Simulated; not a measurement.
# SnS (Fm-3m): a series of runs

Aim: see how the results for SnS move with the level of theory and the settings. Levels: LDA, PBEsol, RPBE. Tasks: relaxation of cell and atoms.

Program: an electronic-structure code. These are calculated values, not measurements. Logs are shortened: lines on timing, memory, paths and dates and some standing lists are left out, and cuts for length are marked.

### Step 1. The crystal as given

The structure is cubic, space group Fm-3m (No. 225). Conventional cell: a = 5.800 Å, b = 5.800 Å, c = 5.800 Å, α = 90.00°, β = 90.00°, γ = 90.00°. Around Sn (site symmetry m-3m) lie 6 S at 2.90 Å. S (site symmetry m-3m) is surrounded by 6 Sn at 2.90 Å.

Measurements of this composition are mostly on another form, of space group No. 62.

### Step 2. Relaxation of cell and atoms, LDA

Contents of input.yaml:

```yaml
crystal:
  lattice:
    - [0.0, 2.9, 2.9]
    - [2.9, 0.0, 2.9]
    - [2.9, 2.9, 0.0]
  atoms:
    - { symbol: Sn, position: [0.5, 0.5, 0.5] }
    - { symbol: S, position: [0.0, 0.0, 0.0] }
hamiltonian:
  xc: lda
  pseudopotentials: { kind: paw }
kpoints:
  mp_grid: { grid: [8, 8, 8] }
scf:
  occupations: { method: fermi_dirac, width: 0.05 }
output:
  forces: true
  stress: true
  eigenvalues: true
relax:
  f_tol: 0.01
  max_steps: 40
  cell: { stress_tol: 0.05 }
```

Potentials or basis: built-in PAW.

The run is started by

```console
> dft run input.yaml --threads 2 --pin off --max-ram 5632MiB --backend cpu --events-out ev --progress --plain --runs-dir out
```

Log:

```text
Warning: RAYON_NUM_THREADS=2 ignored (pool sized by the plan → 2); use --threads N
Engine: dft, aarch64-unknown-linux-gnu
Pseudopotentials: kind: paw
Pseudopotential: Sn, paw, valence charge 14, recommended cutoff 420 eV (normal), Sn.paw
Pseudopotential: S, paw, valence charge 6, recommended cutoff 420 eV (normal), S.paw
Functional definition: SPW92
  exchange = slater_x
  correlation = pw_c
Crystal: 2 atoms, lattice volume = 48.778 Å³
Basis set: ecut = 420 eV, 941 PW (Γ)
Bands: 14, of which v1, the nominal top of the filled ones, is band 10 counted from 1 (9 counted from 0)
Symmetry: 48 space group operations
Space group: Fm-3m (ITA 225), of the structure as read, at distance tolerance 3.7e-5 Å
k-points: 29 of 512
Non-local potential: Sn, projectors of the file, l = 0: 2, l = 1: 2, l = 2: 2, l = 3: 2
Non-local potential: S, projectors of the file, l = 0: 2, l = 1: 2, l = 2: 2
PAW form: soft (Blöchl's): semilocal exchange-correlation on the pseudo side does not see the compensation charge
PAW frozen core: Sn, regenerated for the run's functional, and the local potential with it (the file was generated under x = pbe(κ = 0.804, μ = 0.2195149727645171), c = pbe(β = 0.06672455060314922))
PAW frozen core: S, regenerated for the run's functional, and the local potential with it (the file was generated under x = pbe(κ = 0.804, μ = 0.2195149727645171), c = pbe(β = 0.06672455060314922))
PAW one-centre angular grid: Sn, 590 points (default); XC on 64 Gauss nodes
PAW one-centre angular grid: S, 110 points (default); XC on 64 Gauss nodes
Initial density: superposition of atomic densities (neutral atoms: chi_scale 0, normalization atom), corrected by the library's trained network
Initial wavefunctions: pseudopotential atomic-orbital guess
Functional: x = slater, c = lda
SCF iter   1: F=—  HF=-6749.935292 eV  |F-HF|=—  |Δ(HF+E_count)|=         —  Δρ=6.44e-3  dr2=2.36e-2  ethr=1.77e-3  ⟨swp⟩=5.7  Hψ=2326  notcnv=0
preconditioner: auto → none  [insulator: Δε(μ)=0.677 eV  Ē_g=17.410 eV  σ=0.050 eV  W_gap=1.00  n_scr=14 (ndim 8)  ℏωp=23.8 eV  f_vac=0.000  D(μ)=0.00/eV (n_scr^D=0)  ε∞_Penn≈2.9]
SCF iter   2: F=—  HF=-6749.926931 eV  |F-HF|=—  |Δ(HF+E_count)|=   8.36e-3  Δρ=2.71e-3  dr2=5.06e-3  ethr=1.18e-4  ⟨swp⟩=2.3  Hψ=797  notcnv=0
SCF iter   3: F=—  HF=-6749.925317 eV  |F-HF|=—  |Δ(HF+E_count)|=   1.61e-3  Δρ=3.76e-4  dr2=9.45e-5  ethr=2.53e-5  ⟨swp⟩=1.9  Hψ=488  notcnv=0
SCF iter   4: F=—  HF=-6749.925296 eV  |F-HF|=—  |Δ(HF+E_count)|=   2.09e-5  Δρ=3.93e-5  dr2=3.54e-7  ethr=4.72e-7  ⟨swp⟩=2.2  Hψ=511  notcnv=0
iter 5 did not close the SCF: its close was put off for the readings that it lacked (scf_convergence_deferred on its scf_iter line)
SCF iter   5: F=-6749.925297 eV  HF=-6749.925297 eV  |F-HF|=6.38e-8  |Δ(HF+E_count)|=   2.21e-7  Δρ=1.15e-5  dr2=6.58e-8  ethr=1.77e-9  ⟨swp⟩=2.0  Hψ=698  notcnv=0
SCF iter   6: F=-6749.925297 eV  HF=-6749.925297 eV  |F-HF|=7.28e-12  |Δ(HF+E_count)|=   2.67e-8  Δρ=1.45e-6  dr2=6.05e-10  ethr=3.29e-10  ⟨swp⟩=2.7  Hψ=1390  notcnv=0
SCF 1 converged in 6 iterations: F = -6749.925297 eV  dr2 = 6.05e-10
relax step   1: F+E_penalty+E_count = -6749.92529660 eV  Δ(F+E_penalty+E_count) = +0.000e0 eV  max|allowed force component| = 2.988e-29 eV/Å  Δτ_max = 0.0000 Å  P = -3.372 GPa  Ω = 48.778 Å³  (6 SCF iters, dr2 threshold 1.00e-7 eV, accepted)
[... 14 lines left out ...]
relax step   2: F+E_penalty+E_count = -6749.94502800 eV  Δ(F+E_penalty+E_count) = -1.973e-2 eV  max|allowed force component| = 1.648e-29 eV/Å  Δτ_max = 0.0000 Å  P = +2.393 GPa  Ω = 44.497 Å³  energy of the carried Pulay correction = +6.320e-4 eV  (6 SCF iters, dr2 threshold 2.00e-7 eV, accepted)
[... 12 lines left out ...]
relax step   3: F+E_penalty+E_count = -6749.95586377 eV  Δ(F+E_penalty+E_count) = -1.084e-2 eV  max|allowed force component| = 1.282e-29 eV/Å  Δτ_max = 0.0000 Å  P = -0.200 GPa  Ω = 46.179 Å³  energy of the carried Pulay correction = +3.768e-4 eV  (6 SCF iters, dr2 threshold 2.00e-7 eV, accepted)
[... 13 lines left out ...]
relax step   4: F+E_penalty+E_count = -6749.95597241 eV  Δ(F+E_penalty+E_count) = -1.086e-4 eV  max|allowed force component| = 4.733e-30 eV/Å  Δτ_max = 0.0000 Å  P = -0.010 GPa  Ω = 46.045 Å³  energy of the carried Pulay correction = +3.969e-4 eV  (6 SCF iters, dr2 threshold 1.00e-7 eV, accepted)
[... 15 lines left out ...]
relax step   5: F+E_penalty+E_count = -6749.95558305 eV  Δ(F+E_penalty+E_count) = +3.894e-4 eV  max|allowed force component| = 4.323e-29 eV/Å  Δτ_max = 0.0000 Å  P = -0.011 GPa  Ω = 46.045 Å³  stress off target by 1.09e-2 GPa  SCF on the basis re-selected at this cell (its energy is not comparable with the rows above)  (8 SCF iters)
basis re-selected at this cell: Δ(F+E_penalty+E_count) = +3.894e-4 eV, ΔP = -0.001 GPa vs the last step (what re-selecting the basis moved, of the pressure what is left beyond the Pulay correction that the steps carried, after the strain that the cell walked since its last selection, with what the two solves' SCF thresholds leave and, on support functions, any second-order correction that the steps lacked; it is no measure of the basis error at this ecutwfc). The dense FFT grid was sized anew with the basis: this SCF ran on 27×27×27 points, the steps before it on 30×30×30, so part of this shift can come from that change (see relax.cell in the input reference). This SCF's stress stands 1.09e-2 GPa from its target on what of the cell is left free (relax.cell.stress_tol is 5.00e-2 GPa) and its largest allowed force component is 4.32e-29 eV/Å (relax.f_tol is 1.00e-2 eV/Å): within both
SCF converged after 8 iterations
Free energy (F): -6749.955583 eV
Harris-Foulkes:  -6749.955583 eV  (|F-HF|=3.64e-12)
Internal energy: -6749.955548 eV  (E = F + TS)
E sigma→0 (E₀):  -6749.955566 eV
Entropy (-TS):   -0.000035 eV (-0.017 meV/atom)
Fermi energy:    9.386456 eV
--- Per-component energies (eV) ---
  E_band       = -91.233864
  E_kinetic    = 293.781797
  E_local      = -1018.538507  (includes V_loc(G=0)·N_el)
  E_nonlocal   = 1.200253
  E_hartree    = 587.174140
  E_xc         = -476.640259
  E_vxc        = -187.721490  (∫ρ·V_xc dr)
  E_paw        = -4559.808226  (= ΣΔE_a)
  E_vpaw       = -354.304198  (= ΣTr[D̂ρ^β])
  E_aug_tail   = 0.000001  (compensation charges beyond the density's cutoff)
  E_ewald      = -1577.702843
  E_core_change = 0.578096  (= ΣΔE_core)
  E_smearing   = -0.000035  (= −TS)
  E_closure    = 0.000000  (closes the sum)
  Σ components = -6749.955583   (vs F -6749.955583, Δ=0.00e0)
--- Forces (eV/Å), atoms counted from 1 ---
  atom   1  Sn     0.00000000    -0.00000000    -0.00000000
  atom   2  S      0.00000000     0.00000000     0.00000000
  max |Σ_I F_I| component: 8.60e-29 eV/Å
--- Stress (GPa, compression-positive) ---
       -0.010880      -0.000000      -0.000000
       -0.000000      -0.010880      -0.000000
       -0.000000      -0.000000      -0.010880
  P = ⅓ Tr σ = -0.0109 GPa (-0.109 kbar)
--- Band table (eV; the first three rows and the last of 29) ---
  k-point 0: bands = ["-12.3300", "-12.3300", "-12.3300", "-12.3288", "-12.3288", "-5.2214", "4.4660", "6.4404", "6.4404", "6.4404", "14.1525", "14.1525", "14.1525", "15.0028"]
  k-point 1: bands = ["-12.3313", "-12.3313", "-12.3294", "-12.3260", "-12.3260", "-5.0802", "3.5970", "6.4610", "6.4610", "7.1631", "12.9523", "13.1698", "13.1698", "15.2328"]
  k-point 2: bands = ["-12.3365", "-12.3365", "-12.3280", "-12.3169", "-12.3169", "-4.6905", "2.2051", "6.5296", "6.5296", "8.1241", "11.4986", "11.8253", "11.8253", "15.5457"]
  k-point 28: bands = ["-12.3662", "-12.3262", "-12.3200", "-12.3200", "-12.2955", "-3.4763", "1.9411", "3.7488", "3.7488", "8.1395", "10.9024", "13.6400", "13.6400", "16.9741"]
--- Relaxed structure (4 steps of the walk, 4 accepted, 1 SCFs on fresh bases) ---
  F+E_penalty+E_count = -6749.95558305 eV   max|allowed force component| = 4.323e-29 eV/Å   (the final SCF, on the basis selected at the relaxed cell)
  cell:  # Å, volume = 46.0449 Å³
    - [5.859677837829927e-34, 2.844792206828502, 2.844792206828502]
    - [2.844792206828502, 5.095372032895589e-34, 2.844792206828502]
    - [2.844792206828502, 2.844792206828502, 7.643058049343385e-35]
  atoms:
    - { symbol: Sn, position: [0.5, 0.5, 0.5] }
    - { symbol: S, position: [1.867819989173689e-35, -2.4212481341106623e-35, -2.421248134115822e-35] }
```

It took 4.1 s on 2 threads of Arm Neoverse V1, shared host; peak memory 0.31 GiB.

What came out:

```
Free energy                            : -6749.9556 eV
Relaxed volume                         : 23.02 Å³/atom
Relaxed cell                           : a = 4.023 Å, b = 4.023 Å, c = 4.023 Å, α = 60.00°, β = 60.00°, γ = 60.00°
Space group after relaxing (to 0.05 Å) : Fm-3m (No. 225)
Energy gained by relaxing              : 15.1 meV/atom
Ionic steps                            : 5
Pressure after relaxing                : 0.0 GPa
Band gap on the k mesh                 : 0.72 eV, indirect (least direct gap 0.84 eV)
```

Step by step:
| step | energy change (eV) | largest force (eV/Å) | volume (Å³) |
| --- | --- | --- | --- |
| 1 | 0.0000 | 0.0000 | 48.78 |
| 2 | -0.0197 | 0.0000 | 44.50 |
| 3 | -0.0306 | 0.0000 | 46.18 |
| 4 | -0.0307 | 0.0000 | 46.04 |
| 5 | -0.0303 | 0.0000 | 46.04 |

Final structure:
```
CELL_PARAMETERS angstrom
0.00000 2.84479 2.84479
2.84479 0.00000 2.84479
2.84479 2.84479 0.00000
ATOMIC_POSITIONS crystal
Sn 0.50000 0.50000 0.50000
S 0.00000 0.00000 0.00000
```

Levels at points of the mesh, in eV from the valence-band top:
| k point | band 7 | band 8 | band 9 | band 10 | band 11 | band 12 | band 13 | band 14 |
| --- | --- | --- | --- | --- | --- | --- | --- | --- |
| (0.00, 0.00, 0.00) | -4.59 | -2.61 | -2.61 | -2.61 | 5.10 | 5.10 | 5.10 | 5.95 |
| (0.00, 0.00, -0.50) | -8.54 | -2.36 | -2.36 | 0.00 | 0.97 | 1.45 | 1.45 | 8.50 |
| (0.00, -0.50, -0.50) | -6.16 | -5.86 | -4.12 | -4.12 | 2.88 | 5.82 | 5.82 | 5.90 |

Caveat: the plane-wave basis is chosen anew once the cell has moved, so the energies of steps on either side of that aren't comparable; spin-orbit coupling is left out, which moves the levels of the heavy elements; the PAW data sets come from PBE, with cores solved anew for the run's functional, which leaves a small shift of forces and pressure. LDA usually gives volumes a few per cent too small.

### Step 3. Relaxation of cell and atoms, PBEsol

Changes to input.yaml since step 2:

```diff
@@ -9,3 +9,3 @@
 hamiltonian:
-  xc: lda
+  xc: pbesol
   pseudopotentials: { kind: paw }
```

Potentials or basis: built-in PAW.

The run is started by

```console
> dft run input.yaml --threads 2 --pin off --max-ram 5632MiB --backend cpu --events-out ev --progress --plain --runs-dir out
```

It took 4.4 s on 2 threads of Arm Neoverse V1, shared host; peak memory 0.32 GiB.

Results (log left out):

```
Free energy                            : -6835.5670 eV
Relaxed volume                         : 23.63 Å³/atom
Relaxed cell                           : a = 4.058 Å, b = 4.058 Å, c = 4.058 Å, α = 60.00°, β = 60.00°, γ = 60.00°
Space group after relaxing (to 0.05 Å) : Fm-3m (No. 225)
Energy gained by relaxing              : 4.4 meV/atom
Ionic steps                            : 5
Pressure after relaxing                : 0.0 GPa
Band gap on the k mesh                 : 0.70 eV, indirect (least direct gap 0.84 eV)
```

Step by step:
| step | energy change (eV) | largest force (eV/Å) | volume (Å³) |
| --- | --- | --- | --- |
| 1 | 0.0000 | 0.0000 | 48.78 |
| 2 | -0.0064 | 0.0000 | 46.44 |
| 3 | -0.0090 | 0.0000 | 47.30 |
| 4 | -0.0090 | 0.0000 | 47.27 |
| 5 | -0.0088 | 0.0000 | 47.27 |

Final structure:
```yaml
crystal:
  lattice:
    - [0.00000, 2.86970, 2.86970]
    - [2.86970, 0.00000, 2.86970]
    - [2.86970, 2.86970, 0.00000]
  atoms:
    - { symbol: Sn, position: [0.50000, 0.50000, 0.50000] }
    - { symbol: S, position: [0.00000, 0.00000, 0.00000] }
```

Levels at points of the mesh, in eV from the valence-band top:
| k point | band 6 | band 7 | band 8 | band 9 | band 10 | band 11 | band 12 | band 13 | band 14 |
| --- | --- | --- | --- | --- | --- | --- | --- | --- | --- |
| (0.00, 0.00, 0.00) | -14.14 | -4.63 | -2.59 | -2.59 | -2.59 | 5.03 | 5.03 | 5.03 | 5.91 |
| (0.00, 0.00, -0.50) | -12.94 | -8.38 | -2.36 | -2.36 | 0.00 | 0.88 | 1.48 | 1.48 | 8.37 |
| (0.00, -0.50, -0.50) | -12.56 | -6.03 | -5.78 | -4.05 | -4.05 | 2.88 | 5.71 | 5.71 | 5.77 |

Caveat: the plane-wave basis is chosen anew once the cell has moved, so the energies of steps on either side of that aren't comparable; spin-orbit coupling is left out, which moves the levels of the heavy elements; the PAW data sets come from PBE, with cores solved anew for the run's functional, which leaves a small shift of forces and pressure. A k mesh can miss the band edges.

### Step 4. Relaxation of cell and atoms, RPBE

Changes to input.yaml since step 3:

```diff
@@ -9,3 +9,3 @@
 hamiltonian:
-  xc: pbesol
+  xc: rpbe
   pseudopotentials: { kind: paw }
```

The run is started by

```console
> dft run input.yaml --threads 2 --pin off --max-ram 5632MiB --backend cpu --events-out ev --progress --plain --runs-dir out
```

It took 4.3 s on 2 threads of Arm Neoverse V1, shared host; peak memory 0.32 GiB.

It converged, with:

| Item | Value |
| --- | --- |
| Free energy | -6939.1076 eV |
| Relaxed volume | 25.82 Å³/atom |
| Relaxed cell | a = 4.180 Å, b = 4.180 Å, c = 4.180 Å, α = 60.00°, β = 60.00°, γ = 60.00° |
| Space group after relaxing (to 0.05 Å) | Fm-3m (No. 225) |
| Energy gained by relaxing | 13.3 meV/atom |
| Ionic steps | 5 |
| Pressure after relaxing | 0.0 GPa |
| Band gap on the k mesh | 0.31 eV, direct |

Step by step:
```csv
step,energy change (eV),largest force (eV/Å),volume (Å³)
1,0.0000,0.0000,48.78
2,-0.0209,0.0000,52.99
3,-0.0261,0.0000,51.77
4,-0.0262,0.0000,51.64
5,-0.0267,0.0000,51.64
```

Final structure:
```yaml
crystal:
  lattice:
    - [0.00000, 2.95568, 2.95568]
    - [2.95568, 0.00000, 2.95568]
    - [2.95568, 2.95568, 0.00000]
  atoms:
    - { symbol: Sn, position: [0.50000, 0.50000, 0.50000] }
    - { symbol: S, position: [0.00000, 0.00000, 0.00000] }
```

Levels at points of the mesh, in eV from the valence-band top:
```
             k point  band 6  band 7  band 8  band 9  band 10  band 11  band 12  band 13  band 14
  (0.00, 0.00, 0.00)  -13.74   -5.09   -2.56   -2.56    -2.56     4.49     4.49     4.49     5.93
 (0.00, 0.00, -0.50)  -12.76   -8.07   -2.36   -2.36     0.00     0.31     1.39     1.39     8.17
(0.00, -0.50, -0.50)  -12.49   -5.94   -5.57   -3.83    -3.83     3.17     5.06     5.06     5.14
```

Caveat: the plane-wave basis is chosen anew once the cell has moved, so the energies of steps on either side of that aren't comparable; spin-orbit coupling is left out, which moves the levels of the heavy elements; the PAW data sets come from PBE, with cores solved anew for the run's functional, which leaves a small shift of forces and pressure. Zero-point motion and thermal expansion aren't in these numbers.

### Step 5. The runs side by side

```tsv
level	gap on the mesh (eV)	pressure (GPa)	relaxed volume (Å³/atom)
LDA	0.72	0.0	23.02
PBEsol	0.70	0.0	23.63
RPBE	0.31	0.0	25.82
```

Alike in all rows: task relaxation of cell and atoms; potentials or basis built-in PAW; no spin polarisation; cell relaxed; k mesh 8 × 8 × 8; cutoff (eV) 420; smearing fermi-dirac 0.05 eV.

Caveats: the plane-wave basis is chosen anew once the cell has moved, so the energies of steps on either side of that aren't comparable; spin-orbit coupling is left out, which moves the levels of the heavy elements; the PAW data sets come from PBE, with cores solved anew for the run's functional, which leaves a small shift of forces and pressure.

Total energies depend on the potentials used, so only differences within one code and one set of settings carry meaning.
